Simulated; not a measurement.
RbSn2Br5: 81Br nuclear quadrupole resonance

Cell: a computed structure from the Materials Project (it need not be an observed phase), taken as it stands.

```cif
data_RbSn2Br5
_symmetry_space_group_name_H-M 'I4/mcm'
_symmetry_Int_Tables_number 140
_cell_length_a 8.4724
_cell_length_b 8.4724
_cell_length_c 15.0957
_cell_angle_alpha 90.000
_cell_angle_beta 90.000
_cell_angle_gamma 90.000
loop_
_atom_site_label
_atom_site_type_symbol
_atom_site_symmetry_multiplicity
_atom_site_Wyckoff_symbol
_atom_site_fract_x
_atom_site_fract_y
_atom_site_fract_z
Rb Rb 4 a 0.0000 0.0000 0.2500
Sn Sn 8 h 0.3185 0.1815 0.0000
Br7 Br 16 l 0.1631 0.3369 0.1328
Br14 Br 4 c 0.0000 0.0000 0.0000
```

One atom of each set is listed; the run and its k-mesh use a cell of 16 atoms with edges of 9.64, 9.64, 9.64 Å.

All values are calculated (DFT, r2SCAN, plane waves and PAW, scalar-relativistic, 500 eV cutoff, Γ-centred 5×5×5 k-points, Fermi–Dirac smearing 0.02 eV), not measured.

81Br: I = 3/2, Q = 257.9 mb (year-2017 value). Static lattice, zero field.

Q: At which frequencies do the 81Br NQR lines lie?

A: For I = 3/2 there is one line, ν = (|C_Q|/2)(1 + η²/3)^½.

```
site  atoms  V_zz (10²¹ V/m²)  C_Q (MHz)     η  line frequencies (MHz)
 Br7      8             19.65        123  0.05                    61.3
Br14      2             -20.8       -130  0.00                    64.8
```

Q: And for ⁷⁹Br (I = 3/2, Q = 308.7 mb) on Br14?

A: C_Q scales with Q to -155 MHz, with lines at 77.5 MHz.

An axis of threefold or higher order runs through Br14, so V_zz lies along it and η is zero. At Br7 V_zz points along its bond to Sn (within 2°).

Without spin–orbit coupling (the program notes it for Sn) the gradients can shift by some per cent, and by up to a factor of two, as the program warns.

Hardware: 1 thread of Arm Neoverse V1 (aarch64; 8 cores open to the job, memory cap 2.5 GiB, no GPU), a shared host with a load of 0.8 a core. Wall time 3.6 min, CPU time 3.6 min, peak memory 2.1 GiB.
